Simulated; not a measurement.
The cell is COD entry 1522695, as deposited and not checked against the literature; nothing was relaxed.

Input and log of a run on GdPd: DFT, PBE, PAW with the program's default frozen-core files, scalar-relativistic.

```yaml
crystal:
  lattice:
    - [1.868, -5.275, 0.0]
    - [1.868, 5.275, 0.0]
    - [0.0, 0.0, 4.548]
  atoms:
    - { symbol: Gd, position: [0.86, 0.14, 0.25], spin: 7.0 }
    - { symbol: Gd, position: [0.14, 0.86, 0.75], spin: 7.0 }
    - { symbol: Pd, position: [0.585, 0.415, 0.25] }
    - { symbol: Pd, position: [0.415, 0.585, 0.75] }
magnetization:
  spin_polarized: true
kpoints:
  mp_grid: { grid: [9, 9, 7] }
  band_path:
    path:
      - [0.0, 0.0, 0.0]
      - [-0.5, 0.5, 0.0]
      - [-0.2813508142, 0.7186491858, 0.0]
      - [0.2813508142, 0.2813508142, 0.0]
      - [0.0, 0.0, 0.0]
      - [0.0, 0.0, 0.5]
      - [0.2813508142, 0.2813508142, 0.5]
      - [-0.2813508142, 0.7186491858, 0.5]
      - [-0.5, 0.5, 0.5]
    npoints: 8
scf:
  occupations: { method: fermi_dirac, width: 0.05 }
hamiltonian:
  xc: pbe
  pseudopotentials: { kind: paw }
output:
  forces: true
  stress: true
  eigenvalues: true
  efg: { contact_densities: true }
  populations: true
  bader: true
  dos: { projected: true, de: 0.2, e_range: [-14, 8] }
```

The log:

```
Gd: projections on atomic orbitals take those of the free atom [Kr 4d10] 4f7 5s2 5p6 5d1 6s2, of charge +0.00 (hamiltonian.pseudopotentials.projection_atoms); the dataset's partial waves leave at most 2.5e-4 of an orbital's norm unspanned inside its sphere
Pd, Gd: output.efg is read without spin–orbit coupling, which moves field gradients at and beside such atoms by some per cent and up to a factor of two; PAW files take it under magnetization.noncollinear and magnetization.spin_orbit
Engine: dft
Pseudopotentials: kind: paw
Pseudopotential: Gd, paw, valence charge 18, recommended cutoff 420 eV (normal)
Pseudopotential: Pd, paw, valence charge 18, recommended cutoff 420 eV (normal)
Functional definition: PBE
  parameter kappa = 0.804
  parameter beta = 0.06672455060314922
  exchange = pbe_x(kappa = kappa, mu = beta*pi^2/3)
  correlation = pbe_c(beta = beta)
Crystal: 4 atoms, lattice volume = 89.629 Å³
Basis set: ecut = 420 eV, 1745 PW (Γ), exchange–correlation on 80×80×64 points (8 copies of the dense FFT grid, shifted against one another)
Bands: 52, of which v1, the nominal top of the filled ones, is band 36 counted from 1 (35 counted from 0)
Symmetry: 8 space group operations
Space group: Cmcm (ITA 63), of the structure as read, at distance tolerance 4.5e-5 Å
Magnetic group: BNS 63.457 (UNI 555), of the structure as read, at distance tolerance 4.5e-5 Å
k-points: 100 of 567
Non-local potential: Gd, projectors of the file, l = 0: 3, l = 1: 2, l = 2: 2, l = 3: 3
Non-local potential: Pd, projectors of the file, l = 0: 2, l = 1: 2, l = 2: 2, l = 3: 1
PAW form: soft (Blöchl's): semilocal exchange-correlation on the pseudo side does not see the compensation charge
PAW one-centre angular grid: Gd, 590 points (default); XC on 64 Gauss nodes
PAW one-centre angular grid: Pd, 590 points (default); XC on 64 Gauss nodes
Initial density: superposition of atomic densities (chi_scale 0.1, normalization cell, long waves kept (reshape's long-wave potential 0.00 eV rms))
Starting moments: Σ|m| = 14 μB on 2 of 4 sites
Initial wavefunctions: pseudopotential atomic-orbital guess
Functional: x = pbe(κ = 0.804, μ = 0.2195149727645171), c = pbe(β = 0.06672455060314922)
SCF iter   1: F=—  HF=-32648.287979 eV  |F-HF|=—  |Δ(HF+E_count)|=         —  Δρ=2.50e-1 (↑2.50e-1 ↓2.33e-1)  dr2=4.09e2  dr2_m=9.51e-2  M=13.324 μB ∫|m|=14.421 μB  β_m=0.30  ethr=3.10e-3  ⟨swp⟩=6.0  Hψ=33216  notcnv=0  defer=14
Mixer restart at iter 1: flushing history
preconditioner: auto → Kerker (q_TF=auto, 2.631 Å⁻¹)  [metal: Δε(μ)=0.003 eV  Ē_g=9.488 eV  σ=0.050 eV  W_gap=0.01  n_scr=26 (ndim 8)  ℏωp=28.3 eV  f_vac=0.000  D(μ)=7.08/eV (n_scr^D=88)]
spin=Collinear: Kerker preconditioning applied to the charge; magnetization (m = ρ↑ − ρ↓) channel mixes plain (no charge-response kernel on spin).
SCF iter   2: F=—  HF=-32612.929584 eV  |F-HF|=—  |Δ(HF+E_count)|=    3.54e1  Δρ=3.17e-2 (↑3.16e-2 ↓3.17e-2)  dr2=1.84e0  dr2_m=8.25e-2  M=13.846 μB ∫|m|=13.872 μB  β_m=0.29  ethr=3.10e-3  ⟨swp⟩=4.1  Hψ=30910  notcnv=0  defer=333
SCF iter   3: F=—  HF=-32612.898757 eV  |F-HF|=—  |Δ(HF+E_count)|=   3.08e-2  Δρ=2.16e-2 (↑2.16e-2 ↓2.04e-2)  dr2=8.74e-1  dr2_m=7.75e-2  M=13.868 μB ∫|m|=13.893 μB  β_m=0.52  ethr=2.55e-3  ⟨swp⟩=2.5  Hψ=16160  notcnv=0  defer=430
SCF iter   4: F=—  HF=-32613.178139 eV  |F-HF|=—  |Δ(HF+E_count)|=   2.79e-1  Δρ=1.21e-2 (↑4.78e-3 ↓1.21e-2)  dr2=1.57e-1  dr2_m=3.45e-2  M=14.002 μB ∫|m|=14.013 μB  β_m=0.61  ethr=1.21e-3  ⟨swp⟩=2.4  Hψ=21690  notcnv=0  defer=426
SCF iter   5: F=—  HF=-32613.421841 eV  |F-HF|=—  |Δ(HF+E_count)|=   2.44e-1  Δρ=9.50e-3 (↑2.15e-3 ↓9.50e-3)  dr2=5.48e-2  dr2_m=2.46e-2  M=14.128 μB ∫|m|=14.138 μB  β_m=0.70  ethr=2.18e-4  ⟨swp⟩=2.6  Hψ=19273  notcnv=0  defer=426
SCF iter   6: F=—  HF=-32613.599556 eV  |F-HF|=—  |Δ(HF+E_count)|=   1.78e-1  Δρ=3.33e-3 (↑2.64e-3 ↓3.33e-3)  dr2=6.28e-2  dr2_m=1.40e-3  M=14.396 μB ∫|m|=14.423 μB  β_m=0.74  ethr=7.61e-5  ⟨swp⟩=3.1  Hψ=20740  notcnv=0  defer=417
SCF iter   7: F=—  HF=-32613.590176 eV  |F-HF|=—  |Δ(HF+E_count)|=   9.38e-3  Δρ=2.06e-3 (↑2.06e-3 ↓1.94e-3)  dr2=2.84e-2  dr2_m=5.91e-5  M=14.425 μB ∫|m|=14.459 μB  β_m=0.87  ethr=7.61e-5  ⟨swp⟩=2.9  Hψ=18057  notcnv=0  defer=417
SCF iter   8: F=—  HF=-32613.587854 eV  |F-HF|=—  |Δ(HF+E_count)|=   2.32e-3  Δρ=5.60e-4 (↑3.24e-4 ↓5.60e-4)  dr2=1.13e-3  dr2_m=5.52e-5  M=14.401 μB ∫|m|=14.436 μB  β_m=0.94  ethr=3.94e-5  ⟨swp⟩=2.0  Hψ=13663  notcnv=0  defer=417
SCF iter   9: F=—  HF=-32613.587798 eV  |F-HF|=—  |Δ(HF+E_count)|=   5.59e-5  Δρ=3.04e-4 (↑9.30e-5 ↓3.04e-4)  dr2=1.06e-4  dr2_m=2.34e-5  M=14.415 μB ∫|m|=14.453 μB  β_m=0.97  ethr=1.57e-6  ⟨swp⟩=2.1  Hψ=17658  notcnv=0  defer=414
SCF iter  10: F=—  HF=-32613.587891 eV  |F-HF|=—  |Δ(HF+E_count)|=   9.33e-5  Δρ=4.93e-5 (↑1.59e-5 ↓4.93e-5)  dr2=2.00e-6  dr2_m=6.15e-7  M=14.411 μB ∫|m|=14.448 μB  β_m=0.98  ethr=1.47e-7  ⟨swp⟩=2.1  Hψ=17469  notcnv=0  defer=402
SCF iter  11: F=—  HF=-32613.587879 eV  |F-HF|=—  |Δ(HF+E_count)|=   1.25e-5  Δρ=1.28e-5 (↑4.66e-6 ↓1.28e-5)  dr2=1.87e-7  dr2_m=3.93e-8  M=14.410 μB ∫|m|=14.447 μB  β_m=0.99  ethr=2.77e-9  ⟨swp⟩=2.0  Hψ=17139  notcnv=0  defer=402
SCF iter  12: F=—  HF=-32613.587879 eV  |F-HF|=—  |Δ(HF+E_count)|=   3.28e-7  Δρ=2.41e-6 (↑1.38e-6 ↓2.41e-6)  dr2=1.91e-8  dr2_m=6.19e-10  M=14.410 μB ∫|m|=14.447 μB  β_m=1.00  ethr=2.60e-10  ⟨swp⟩=2.0  Hψ=16777  notcnv=0  defer=402
SCF iter  13: F=-32613.587879 eV  HF=-32613.587879 eV  |F-HF|=2.84e-10  |Δ(HF+E_count)|=   3.73e-9  Δρ=5.78e-7 (↑4.70e-7 ↓5.78e-7)  dr2=8.21e-10  dr2_m=3.86e-11  M=14.410 μB ∫|m|=14.447 μB  ethr=2.65e-11  ⟨swp⟩=10.3  Hψ=40580  notcnv=0
SCF 1 converged in 13 iterations: F = -32613.587879 eV  dr2 = 8.21e-10
  greatest PAW one-centre occupation: 0.999 electrons in one spin orbital (limit 2), on the Gd atom at site 1 (counted from 0), in its partial waves of l = 0
NSCF: frozen V_eff on 65 k-points
SCF converged after 13 iterations
Magnetization: 14.4096 μB (43.2048 up, 28.7952 down)
Absolute magnetization: 14.4491 μB (∫|ρ↑−ρ↓|, with the PAW one-centre terms)
Spin contamination: 0.0315 ħ² per cell (⟨S²⟩ above its minimum at these occupations)
Per-site moments (μB) at R_I (Å): [(6.980349118630101, 1.196765625), (6.980349118630101, 1.196765625), (0.0057890283709274215, 1.1946642555448632), (0.005789028370928034, 1.1946642555448632)]
Free energy (F): -32613.587879 eV
Harris-Foulkes:  -32613.587879 eV  (|F-HF|=2.84e-10)
Internal energy: -32613.558829 eV  (E = F + TS)
E sigma→0 (E₀):  -32613.573354 eV
Entropy (-TS):   -0.029050 eV (-7.262 meV/atom)
Fermi energy:    15.966554 eV
--- Per-component energies (eV) ---
  E_band       = -369.068195
  E_kinetic    = 1839.848926
  E_local      = -8257.447885  (includes V_loc(G=0)·N_el)
  E_nonlocal   = 1010.843916
  E_hartree    = 3420.381764
  E_xc         = -806.873106
  E_vxc        = -932.938172  (∫ρ·V_xc dr)
  E_paw        = -20400.575187  (= ΣΔE_a)
  E_vpaw       = -870.139422  (= ΣTr[D̂ρ^β])
  E_aug_tail   = 0.000394  (compensation charges beyond the density's cutoff)
  E_ewald      = -9419.737650
  E_smearing   = -0.029050  (= −TS)
  E_closure    = -0.000000  (closes the sum)
  Σ components = -32613.587879   (vs F -32613.587879, Δ=0.00e0)
--- Forces (eV/Å), atoms counted from 1 ---
  atom   1  Gd     0.00000000    -0.14136244     0.00000000
  atom   2  Gd     0.00000000     0.14136244     0.00000000
  atom   3  Pd     0.00000000    -0.04246978     0.00000000
  atom   4  Pd     0.00000000     0.04246978     0.00000000
  max |Σ_I F_I| component: 0.00e0 eV/Å
--- Stress (GPa, compression-positive) ---
        2.991912       0.000000       0.000000
        0.000000       3.368702       0.000000
        0.000000       0.000000       2.962263
  P = ⅓ Tr σ = 3.1076 GPa (31.076 kbar)
--- PAW observables at the nuclei: V_zz in 10²¹ V/m², potentials from the cell's mean, atoms counted from 1 ---
  atom   1  Gd V_zz =    -2.400289   η = 0.0802   by run symmetry: allowed
            electrostatic potential = -11780.339334 V   contact ρ = 3982707.516932 e/Å³   contact ρ_s (e/Å³): all electrons +8.306412, valence +79.731651
  atom   2  Gd V_zz =    -2.400289   η = 0.0802   by run symmetry: allowed
            electrostatic potential = -11780.339334 V   contact ρ = 3982707.516932 e/Å³   contact ρ_s (e/Å³): all electrons +8.306412, valence +79.731651
  atom   3  Pd V_zz =    -5.542767   η = 0.3430   by run symmetry: allowed
            electrostatic potential = -7251.511074 V   contact ρ = 865699.713028 e/Å³   contact ρ_s (e/Å³): all electrons -1.721072, valence -1.750034
  atom   4  Pd V_zz =    -5.542767   η = 0.3430   by run symmetry: allowed
            electrostatic potential = -7251.511074 V   contact ρ = 865699.713028 e/Å³   contact ρ_s (e/Å³): all electrons -1.721072, valence -1.750034
--- Band table (eV; the first three rows and the last of 200) ---
  k-point 0 ↑: bands = ["-68.7968", "-68.7877", "-34.5713", "-34.5624", "-34.5300", "-34.4991", "-34.4894", "-34.4873", "-29.1420", "-29.1030", "-6.7611", "-6.6582", "-6.4750", "-6.4260", "-6.4157", "-6.4047", "9.8176", "11.0976", "11.2241", "11.2613", "11.2929", "11.3226", "11.3227", "11.3461", "11.3641", "11.3763", "11.3814", "11.4097", "11.4128", "11.4146", "11.4162", "11.5933", "11.6874", "11.9859", "12.2163", "12.3533", "12.9111", "12.9662", "13.2000", "13.3240", "13.7420", "14.1303", "16.7230", "16.8944", "17.1385", "17.7639", "18.2750", "18.4759", "18.5750", "19.7347", "20.5692", "20.7151"]
  k-point 1 ↑: bands = ["-68.7963", "-68.7882", "-34.5718", "-34.5654", "-34.5257", "-34.4985", "-34.4906", "-34.4879", "-29.1395", "-29.1044", "-6.7446", "-6.6570", "-6.4726", "-6.4413", "-6.4378", "-6.4093", "10.0341", "11.1224", "11.2158", "11.2663", "11.2839", "11.3190", "11.3319", "11.3516", "11.3648", "11.3741", "11.3830", "11.4045", "11.4073", "11.4110", "11.4148", "11.5296", "11.7708", "12.0701", "12.3918", "12.4326", "12.7464", "13.1287", "13.2347", "13.2966", "13.5514", "14.2608", "16.4277", "16.8527", "17.1215", "17.5765", "17.9283", "18.2312", "18.4586", "20.1986", "20.4130", "20.7169"]
  k-point 2 ↑: bands = ["-68.7951", "-68.7894", "-34.5732", "-34.5704", "-34.5167", "-34.4968", "-34.4941", "-34.4895", "-29.1330", "-29.1087", "-6.6991", "-6.6484", "-6.4930", "-6.4842", "-6.4654", "-6.4216", "10.6288", "11.1881", "11.2136", "11.2751", "11.2795", "11.2813", "11.3432", "11.3494", "11.3624", "11.3671", "11.3837", "11.3841", "11.4076", "11.4127", "11.4270", "11.5414", "11.9498", "12.2803", "12.6188", "12.6339", "12.6863", "12.7626", "13.2525", "13.3572", "13.5111", "14.6250", "15.4284", "17.0043", "17.0643", "17.0956", "17.2513", "17.9661", "18.4571", "19.8455", "20.3482", "20.6295"]
  k-point 99 ↓: bands = ["-68.7985", "-68.7965", "-34.5819", "-34.5813", "-34.5138", "-34.5060", "-34.4991", "-34.4964", "-26.0333", "-26.0298", "-4.6072", "-4.5883", "-4.1775", "-4.1471", "-4.1424", "-4.1263", "12.0290", "12.1641", "12.3059", "12.3397", "12.4634", "12.5406", "12.7924", "13.0161", "13.1523", "13.1722", "13.3471", "13.6884", "15.2080", "15.6568", "16.4909", "16.5317", "16.5608", "16.5669", "16.5902", "16.6142", "16.6255", "16.6298", "16.6676", "16.6784", "16.7421", "16.7471", "16.7506", "16.7749", "18.1555", "18.4697", "19.0583", "19.2207", "19.6172", "19.6866", "20.7125", "21.1493"]
--- Löwdin populations: 4 sites ---
  site symbol       q [e]    m [muB]
     0     Gd     18.4359     7.1997
     1     Gd     18.4359     7.1997
     2     Pd     17.2538    -0.0020
     3     Pd     17.2538    -0.0020
  spilling = 0.008620 (of n_electrons = 72.000000)
--- Bader charges: 4 sites ---
  site symbol  charge [e]  shift [e]    m [muB]
     0     Gd      1.3511     0.0000     7.0940
     1     Gd      1.3511     0.0000     7.0940
     2     Pd     -1.3511     0.0000     0.1108
     3     Pd     -1.3510     0.0000     0.1108
  estimated error of the sums over rays = 6.3e-4 e
```

Where the f shell is localised, expect the real compound to differ from this run without U.

Other magnetic orders may lie lower; this is the state that the run reached.

The run behind this (4 atoms in its input) took 90 s of wall time on one thread (processor not recorded). The program was a development build.
